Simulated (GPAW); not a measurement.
MnPd:

```xyz
2
Lattice="3.1101 0.0000 0.0000 0.0000 3.1101 0.0000 0.0000 0.0000 3.1101" Properties=species:S:1:pos:R:3 pbc="T T T"
Pd    1.5551    1.5551    1.5551
Mn    0.0000    0.0000    0.0000
```

The cell comes from a database or a generator and needn't be the stable form of this composition.

Base run:

| Property | Result |
| --- | --- |
| Program | GPAW 26.7.0 |
| Functional | LDA |
| Potentials or basis | the program's PAW data sets (release 1.2.1) made for this functional |
| Cutoff | 600 eV |
| Basis | pw |
| k mesh | 9 × 9 × 9 |
| Occupations | fermi-dirac, width 0.05 eV |
| Spin | collinear spin, ferromagnetic start |
| Starting moments | [0.0, 4.0] μB |
| Hubbard terms | Pd d U = 8 eV |

Its results: band gap on the k mesh none (metal or under the smearing width); pressure -11.1 GPa; net moment 4.33 μB per cell; site moments Pd +0.25; Mn +3.83 μB.

**Question.** The run is repeated on the same cell with these changes: hubbard terms from Pd d U = 8 eV to Pd d U = 4 eV. What comes out?

**Answer.** Band gap on the k mesh none (metal or under the smearing width); pressure -11.6 GPa; net moment 4.35 μB per cell; site moments Pd +0.34; Mn +3.76 μB.

Caveats: the U is typed as a test and isn't derived for this compound.

Time and hardware: of two timed runs behind this (LDA+U single point; inputs of 2 atoms), the shorter needed 40 s of wall time and the longer 41 s, on one thread of Arm Neoverse V2. The hosts were shared with other jobs, which can slow a run.
